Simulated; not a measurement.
**Time and memory for KCu31O16**

```yaml
crystal:
  lattice:
    - [8.52, 0.0, 0.0]
    - [0.0, 8.52, 0.0]
    - [0.0, 0.0, 8.52]
  atoms:
    - { symbol: K, position: [0.125, 0.125, 0.125] }
    - { symbol: Cu, position: [0.125, 0.125, 0.625] }
    - { symbol: Cu, position: [0.125, 0.625, 0.125] }
    - { symbol: Cu, position: [0.125, 0.625, 0.625] }
    - { symbol: Cu, position: [0.625, 0.125, 0.125] }
    - { symbol: Cu, position: [0.625, 0.125, 0.625] }
    - { symbol: Cu, position: [0.625, 0.625, 0.125] }
    - { symbol: Cu, position: [0.625, 0.625, 0.625] }
    - { symbol: Cu, position: [0.125, 0.375, 0.375] }
    - { symbol: Cu, position: [0.125, 0.375, 0.875] }
    - { symbol: Cu, position: [0.125, 0.875, 0.375] }
    - { symbol: Cu, position: [0.125, 0.875, 0.875] }
    - { symbol: Cu, position: [0.625, 0.375, 0.375] }
    - { symbol: Cu, position: [0.625, 0.375, 0.875] }
    - { symbol: Cu, position: [0.625, 0.875, 0.375] }
    - { symbol: Cu, position: [0.625, 0.875, 0.875] }
    - { symbol: Cu, position: [0.375, 0.375, 0.125] }
    - { symbol: Cu, position: [0.375, 0.375, 0.625] }
    - { symbol: Cu, position: [0.375, 0.875, 0.125] }
    - { symbol: Cu, position: [0.375, 0.875, 0.625] }
    - { symbol: Cu, position: [0.875, 0.375, 0.125] }
    - { symbol: Cu, position: [0.875, 0.375, 0.625] }
    - { symbol: Cu, position: [0.875, 0.875, 0.125] }
    - { symbol: Cu, position: [0.875, 0.875, 0.625] }
    - { symbol: Cu, position: [0.375, 0.125, 0.375] }
    - { symbol: Cu, position: [0.375, 0.125, 0.875] }
    - { symbol: Cu, position: [0.375, 0.625, 0.375] }
    - { symbol: Cu, position: [0.375, 0.625, 0.875] }
    - { symbol: Cu, position: [0.875, 0.125, 0.375] }
    - { symbol: Cu, position: [0.875, 0.125, 0.875] }
    - { symbol: Cu, position: [0.875, 0.625, 0.375] }
    - { symbol: Cu, position: [0.875, 0.625, 0.875] }
    - { symbol: O, position: [0.0, 0.0, 0.0] }
    - { symbol: O, position: [0.0, 0.0, 0.5] }
    - { symbol: O, position: [0.0, 0.5, 0.0] }
    - { symbol: O, position: [0.0, 0.5, 0.5] }
    - { symbol: O, position: [0.5, 0.0, 0.0] }
    - { symbol: O, position: [0.5, 0.0, 0.5] }
    - { symbol: O, position: [0.5, 0.5, 0.0] }
    - { symbol: O, position: [0.5, 0.5, 0.5] }
    - { symbol: O, position: [0.25, 0.25, 0.25] }
    - { symbol: O, position: [0.25, 0.25, 0.75] }
    - { symbol: O, position: [0.25, 0.75, 0.25] }
    - { symbol: O, position: [0.25, 0.75, 0.75] }
    - { symbol: O, position: [0.75, 0.25, 0.25] }
    - { symbol: O, position: [0.75, 0.25, 0.75] }
    - { symbol: O, position: [0.75, 0.75, 0.25] }
    - { symbol: O, position: [0.75, 0.75, 0.75] }
kpoints:
  mp_grid: { grid: [2, 2, 2] }
scf:
  occupations: { method: fermi_dirac, width: 0.01 }
hamiltonian:
  xc: pbe
  pseudopotentials: { kind: paw }
output:
  forces: true
  stress: true
  populations: true
  efg:
    quadrupole_moments_barn: { K: 0.0603, Cu: -0.22, O: -0.02558 }
    contact_densities: true
relax:
  f_tol: 0.03
  max_steps: 40
```

```sh
dft run input.yaml --threads 4 --pin off --max-ram 8192MiB --backend cpu --events-out ev --progress --plain --runs-dir out
```

It runs on 4 threads of Arm Neoverse V1 (aarch64; 8 cores open to the job, memory cap 8.0 GiB, no GPU), a shared host with a load of 1.0 a core.

(1) How much time and memory should be set aside?

Results:

(1) About 3.2 min of wall time (12 min of CPU time) and 5.1 GiB. The run holds 694 valence electrons in 417 bands, about 12053 plane waves a k-point and 4 irreducible k-points, and took 51 SCF iterations, over 5 ionic steps. Times on a shared host vary by tens of per cent.
